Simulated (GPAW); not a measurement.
SiC (Moissanite):

```
Si C
1.0
     3.07600    0.00000    0.00000
    -1.53800    2.66389    0.00000
     0.00000    0.00000    5.04800
Si C
2 2
Direct
  0.66667 0.33333 0.50000
  0.33333 0.66667 0.00000
  0.66667 0.33333 0.88500
  0.33333 0.66667 0.38500
```

| Quantity | Value |
| --- | --- |
| Program | GPAW 26.7.0 |
| Task | relaxation of cell and atoms |
| Functional | SCAN |
| Dispersion | D3 |
| Potentials or basis | GPAW PAW data sets (gpaw-data 1.2.1) |
| Cutoff | 800 eV |
| Basis | pw |
| k mesh | 7 × 7 × 4 |
| Occupations | fermi-dirac, width 0.05 eV |
| Spin | no spin polarisation |

At the start: pressure -0.2 GPa; volume 10.34 Å³/atom.

Problem. How do energy, volume and symmetry change on relaxing?

Solution. Over 8 steps the energy falls by 9.3 meV/atom and the volume is 10.32 Å³/atom (-0.2 %); space group P6_3mc (No. 186, to 0.05 Å).

Step by step:
```csv
step,energy change (eV),largest force (eV/Å),pressure (GPa),volume (Å³)
1,0.0000,0.7794,-0.19,41.36
2,-0.0269,0.4195,-0.36,41.36
3,-0.0367,0.0499,-0.33,41.34
4,-0.0369,0.0105,-0.28,41.33
5,-0.0370,0.0178,-0.22,41.32
6,-0.0371,0.0202,0.02,41.27
7,-0.0371,0.0116,0.07,41.27
8,-0.0371,0.0087,0.07,41.27
```

Final structure:
```yaml
crystal:
  lattice:
    - [3.07309, 0.00000, 0.00000]
    - [-1.53655, 2.66138, 0.00000]
    - [0.00000, 0.00000, 5.04566]
  atoms:
    - { symbol: Si, position: [0.66667, 0.33333, 0.50433] }
    - { symbol: Si, position: [0.33333, 0.66667, 0.00433] }
    - { symbol: C, position: [0.66667, 0.33333, 0.88013] }
    - { symbol: C, position: [0.33333, 0.66667, 0.38013] }
```

Caveat: the real-space grid changes only in steps as the cell moves; the PAW data sets were made with another functional, which shifts forces and pressure a little.

The SCAN+D3 cell relaxation behind this (4 atoms in its input) took 3.7 min of wall time on one thread of AMD EPYC 9R45 (Zen 5). The host was shared, so the time is rough.
